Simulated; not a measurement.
**YSb: what symmetry allows forces and stress to be**

```xyz
2
Lattice="0.0000 3.1212 3.1212 3.0748 0.0000 3.1212 3.0748 3.1212 0.0000" Properties=species:S:1:pos:R:3 pbc="T T T"
Y     3.1742    3.1212    3.1212
Sb   -0.0993    0.0000    0.0000
```

Theory: DFT PBE, scalar-relativistic, plane waves, PAW.

Plane waves to 420 eV, a k mesh through Γ of 10×10×10 on the computed 2-atom cell and Gaussian smearing (0.10 eV); no spin polarisation.

This distorted cell has space group I4mm, with 8 operations.

Without a calculation: in which directions can each atom feel a force?

A force must be left unchanged by every operation that keeps its atom in place, so it lies in the space that those operations leave fixed. Atoms that the group maps onto each other feel forces of one size.
```tsv
atom	site symmetry	operations at the site	equivalent to atom	allowed force (Cartesian)
Y1	4mm	8	1	along (1.00, 0.00, 0.00)
Sb2	4mm	8	2	along (1.00, 0.00, 0.00)
```

That leaves 2 independent force components of 6, tied by 1 condition that the forces sum to zero, so 1 remains. A relaxation in this cell that keeps the symmetry moves the atoms in these directions alone.

And the stress tensor?

It must be invariant under the point group, which leaves 2 independent components: yz, xz, xy vanish; yy = zz.

Do the computed values obey this?

Yes. Forces (eV/Å):
```
Y1  -1.135  0.000  0.000
Sb2  1.135  0.000  0.000
```

Stress (GPa, compression positive, xx yy zz yz xz xy): 4.14 -0.90 -0.90 0.00 0.00 0.00. The program imposes the same operations on density, forces and stress, so this confirms the analysis and is no independent test of the calculation.

The PBE single point behind this (2 atoms in its input) took 15 s on one thread (processor not recorded). Command: `dft run input.yaml --threads 1 --pin off --max-ram 1331MiB --backend cpu --events-out ev --progress --plain --runs-dir out`. The program was a development build.
